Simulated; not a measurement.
HCOOH on a (110) slab of GaAs (F-43m (No. 216)), 4 planes, outer planes GaAs (top) and GaAs (bottom), its top face closed with Cl (H on the anions), its bottom face closed with H, 1 a cell of 45.6 Å², relaxed and still whole (its atoms last):

```
CELL_PARAMETERS angstrom
8.02671 0.00000 0.00000
0.00000 5.67574 0.00000
0.00000 0.00000 29.95985
ATOMIC_POSITIONS crystal
Ga 0.25000 0.50000 0.30927
Ga 0.75000 0.50000 0.30927
As 0.50000 0.25000 0.30927
As 0.00000 0.25000 0.30927
Ga 0.50000 0.00000 0.37625
Ga 0.00000 0.00000 0.37625
As 0.75000 0.75000 0.37625
As 0.25000 0.75000 0.37625
Ga 0.75048 0.50151 0.44297
Ga 0.24925 0.50124 0.44293
As 0.99982 0.25070 0.44284
As 0.49997 0.25268 0.44242
Ga 0.00037 0.00969 0.51126
Ga 0.49953 0.00685 0.50985
As 0.24941 0.76109 0.50856
As 0.75032 0.76229 0.50860
H 0.24996 0.66264 0.26672
H 0.75003 0.66275 0.26674
H 0.49998 0.09183 0.26846
H 0.00001 0.09114 0.26855
Cl 0.00060 0.24570 0.56898
Cl 0.49805 0.25154 0.56718
H 0.25239 0.60966 0.55012
H 0.74828 0.60814 0.54983
O 0.41822 0.77940 0.62345
C 0.47765 0.75842 0.66571
O 0.53077 0.91996 0.68767
H 0.43017 0.94720 0.61519
H 0.47034 0.57268 0.67666
```

Method: DFT PBE+D3(BJ), scalar-relativistic, plane waves, PAW. Cutoff 420 eV; k points 2×3×1 on the computed 29-atom cell (Γ-centred); Gaussian smearing, width 0.05 eV; no spin polarisation. A dipole correction removes the field between periodic images along c.

It binds with 0.27 eV a molecule against the clean slab and the free molecule (no zero-point or thermal terms); its shortest contact is H–Cl 2.31 Å. Take first-order desorption with no barrier to adsorption, no reaction on the face and an assumed prefactor of 10^13 s⁻¹.

Question: How long does a molecule stay at 573 K?

Answer: τ = ν⁻¹·exp(E/k_BT) with k_BT = 0.0494 eV: E/k_BT = 5.5, so τ ≈ 2×10^-11 s. At about one hit a site a second (10⁻⁶ mbar) the coverage is near τ × 1 s⁻¹, so a layer needs more than atmospheric pressure.

Question: Where does its peak lie in a desorption experiment heated at 2 K/s?

Answer: The peak obeys E/(k_B·T_p²) = (ν/β)·exp(−E/k_BT_p). Solving gives T_p ≈ 103 K (E/k_BT_p = 30.5). An error of 0.1 eV in E moves it by about 38 K, and larger molecules have larger prefactors, which lowers it.

Question: Is this physisorption or chemisorption?

Answer: The tightest contact, H–Cl 2.31 Å, is 1.74 times the sum of covalent radii, and deformation and lateral interaction add up to -0.02 eV; about 0.01 e cross the plane between them. This is physisorption.

Wall-clock times, where recorded: PBE+D3(BJ) cell relaxation (2 atoms), 5.2 s; PBE+D3(BJ) single point (3 runs, 5 to 29 atoms), 8.1 to 56 s each; PBE+D3(BJ) relaxation (4 runs, 5 to 29 atoms), 28 s to 10 min each. They ran on 4 threads of various Arm Neoverse and Intel Xeon processors. Launch command of the longest: `dft run input.yaml --threads 4 --pin off --max-ram 10240MiB --backend cpu --events-out ev --progress --plain --runs-dir out`. The times give a sense of scale, and aren't a controlled comparison. The hosts were shared, and the program was a development build.
